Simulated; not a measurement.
Cu2Te:

```
CELL_PARAMETERS angstrom
4.30401 0.00000 0.00000
-2.15201 3.72739 0.00000
0.00000 0.00000 8.52348
ATOMIC_POSITIONS crystal
Te 0.00000 0.00000 0.73381
Te 0.00000 0.00000 0.26619
Cu 0.66667 0.33333 0.84805
Cu 0.33333 0.66667 0.84805
Cu 0.33333 0.66667 0.15195
Cu 0.66667 0.33333 0.15195
```

The cell is a database's computed one.

| Property | Result |
| --- | --- |
| Program | unnamed code |
| Task | single point |
| Functional | PBE |
| Potentials or basis | built-in PAW |
| Cutoff | 420 eV (not typed: the program's choice for these potentials) |
| k mesh | 7 × 7 × 3 |
| Occupations | fermi-dirac, width 0.05 eV |
| Spin | no spin polarisation |

On this cell: pressure 0.5 GPa; largest force 0.040 eV/Å; band gap on the k mesh none (metal or under the smearing width).

The same run follows on a disturbed copy (atoms moved at random, drawn with an rms of 0.05 Å):

```
Te Cu
1.0
     4.30401    0.00000    0.00000
    -2.15201    3.72739    0.00000
     0.00000    0.00000    8.52348
Te Cu
2 4
Direct
  0.99475 0.99615 0.73543
  0.00471 0.99280 0.26490
  0.66550 0.33341 0.84579
  0.31841 0.66334 0.84482
  0.32190 0.66677 0.14944
  0.65931 0.33032 0.15153
```

Q: What changes?

A: The energy (extrapolated to zero smearing) moves by +4.3 meV/atom; pressure 0.9 GPa; largest force 0.355 eV/Å; band gap on the k mesh none (metal or under the smearing width).

Forces on the atoms (eV/Å):
```
Te  -0.103  0.054 -0.167
Te  -0.334  0.109  0.053
Cu  -0.203 -0.098  0.114
Cu   0.297  0.046  0.104
Cu   0.286 -0.130 -0.051
Cu   0.057  0.018 -0.053
```

Stress tensor (GPa, compression positive):
```
 0.80  0.07 -0.27
 0.07  0.69  0.06
-0.27  0.06  1.07
```

Caveats: this functional lacks dispersion, which binds the layers, so the pressure and a relaxed spacing across them are unreliable (some runs).

Time and hardware: of two timed runs behind this (PBE single point; inputs of 6 atoms), the shorter took 4.3 s of wall time and the longer 34 s, on 2 threads of Arm Neoverse V1. Launch command: `dft run input.yaml --threads 2 --pin off --max-ram 5120MiB --backend cpu --events-out ev --progress --plain --runs-dir out`. The hosts were shared, and the program was a development build.
